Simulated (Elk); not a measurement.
Core levels of Ti

```yaml
crystal:
  lattice:
    - [4.56737, 0.00000, 0.00000]
    - [-2.28369, 3.95546, 0.00000]
    - [0.00000, 0.00000, 2.82624]
  atoms:
    - { symbol: Ti, position: [0.00000, 0.00000, 0.00000] }
    - { symbol: Ti, position: [0.33333, 0.66667, 0.50000] }
    - { symbol: Ti, position: [0.66667, 0.33333, 0.50000] }
```

Atoms are numbered in the order listed.

Structure from Materials Project entry mp-72 (possibly hypothetical), not relaxed further.

Method: DFT, PBE, all-electron APW+lo, Dirac cores, scalar-relativistic bands (Elk 11.2.3 with local patches).

The runs use a Γ-centred 8×8×12 k mesh, Fermi–Dirac smearing of 0.0544 eV, R·Kmax = 8 on the mean sphere radius, lmax = 10, no spin polarisation; no run of a second program bears this one out, and levels, gaps and moments can depend on Elk's basis and start.

Levels are Kohn–Sham eigenvalues in eV below the Fermi level. Cores are solved by the Dirac equation on point nuclei, without Breit or QED terms; the bands are scalar-relativistic. These are initial-state values: measured binding energies are usually larger (except deep s levels of the heaviest atoms), while splittings and shifts carry over better.

Ti1 (sphere radius 2.29 bohr, 20.07 e inside): 1s 4862.3, 2s 531.20, 2p1/2 442.36, 2p3/2 436.59
Ti2 (sphere radius 2.29 bohr, 20.19 e inside): 1s 4862.0, 2s 530.76, 2p1/2 441.93, 2p3/2 436.16

Problem. What are the spin–orbit splittings of the core shells of Ti2?

Solution. 2p 5.8 eV.

Shifts from these values (positive: deeper below the Fermi level) under changes of the run:

```json
{"change": "volume scaled by 0.96", "Ti1 1s (eV)": "-0.14", "Ti1 2p3/2 (eV)": "-0.13", "Ti2 1s (eV)": "-0.12", "Ti2 2p3/2 (eV)": "-0.13"}
{"change": "volume scaled by 0.99", "Ti1 1s (eV)": "-0.03", "Ti1 2p3/2 (eV)": "-0.03", "Ti2 1s (eV)": "-0.03", "Ti2 2p3/2 (eV)": "-0.03"}
{"change": "volume scaled by 1.02", "Ti1 1s (eV)": "+0.06", "Ti1 2p3/2 (eV)": "+0.06", "Ti2 1s (eV)": "+0.06", "Ti2 2p3/2 (eV)": "+0.06"}
{"change": "volume scaled by 1.06", "Ti1 1s (eV)": "+0.19", "Ti1 2p3/2 (eV)": "+0.18", "Ti2 1s (eV)": "+0.17", "Ti2 2p3/2 (eV)": "+0.18"}
{"change": "volume scaled by 0.94", "Ti1 1s (eV)": "-0.21", "Ti1 2p3/2 (eV)": "-0.20", "Ti2 1s (eV)": "-0.19", "Ti2 2p3/2 (eV)": "-0.20"}
{"change": "volume scaled by 0.98", "Ti1 1s (eV)": "-0.07", "Ti1 2p3/2 (eV)": "-0.06", "Ti2 1s (eV)": "-0.06", "Ti2 2p3/2 (eV)": "-0.06"}
{"change": "volume scaled by 1.01", "Ti1 1s (eV)": "+0.03", "Ti1 2p3/2 (eV)": "+0.03", "Ti2 1s (eV)": "+0.03", "Ti2 2p3/2 (eV)": "+0.03"}
{"change": "volume scaled by 1.04", "Ti1 1s (eV)": "+0.13", "Ti1 2p3/2 (eV)": "+0.12", "Ti2 1s (eV)": "+0.12", "Ti2 2p3/2 (eV)": "+0.12"}
```

Run times: 9 timed runs behind this (inputs of 3 atoms) needed 61 to 78 s of wall time each (median 64 s), on one thread of various Arm Neoverse and Intel Xeon processors. Launch command: `OMP_NUM_THREADS=1 elk`. The hosts were shared with other jobs, which can slow a run.
